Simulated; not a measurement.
Two structures of BeF2 were relaxed with r2SCAN in a plane-wave code, without spin polarisation or spin-orbit coupling; one or both may be hypothetical.

- P3_121: it is trigonal, P3_121 (No. 152); conventional cell a = 4.680 Å, c = 5.138 Å, 10.83 Å³ an atom. Around Be lie 4 F at 1.55 Å; around F lie 2 Be at 1.55 Å.
- fluorite (Fm-3m): space group Fm-3m (No. 225), cubic; a = 4.522 Å in the conventional setting, 7.71 Å³ an atom. Be has 8 F at 1.96 Å; F has 4 Be at 1.96 Å.

The second lies 923 meV an atom above the first.

(1) Which of the two does pressure favour?

(2) Estimate the pressure at which their enthalpies meet, taking both as rigid.

(3) What does the energy difference amount to in temperature?

## Answers

(1) The denser one, fluorite (Fm-3m): its volume is smaller by 10.83 − 7.71 = 3.12 Å³ an atom (28.8 %), so its enthalpy H = E + PV rises more slowly.

(2) P ≈ ΔE/ΔV = 923 meV/3.12 Å³ = 295.8 meV/Å³, and 1 meV/Å³ is 0.16022 GPa: P ≈ 47.4 GPa. It is an estimate: the open phase usually compresses more, which shrinks ΔV and raises the pressure, and barriers, vibrations and other phases are left out.

(3) ΔE/k_B = 923/0.08617 = 10711 K, or 35.7 times k_B T at 300 K (a scale, not a transition temperature); as a molar quantity, 89.1 kJ per mole of atoms.

Time and hardware: 9 timed runs behind this (inputs of 3 to 9 atoms) took 0.96 to 37 s of wall time each (median 7.9 s), on 2 threads of AMD EPYC 7R13 (Zen 3) or Arm Neoverse V1. Among them: r2SCAN single point (2 runs), 1.5 to 8.2 s each; r2SCAN relaxation (2 runs), 5.3 to 37 s each. The times give a sense of scale, and aren't a controlled comparison. The hosts were shared, and the program was a development build.
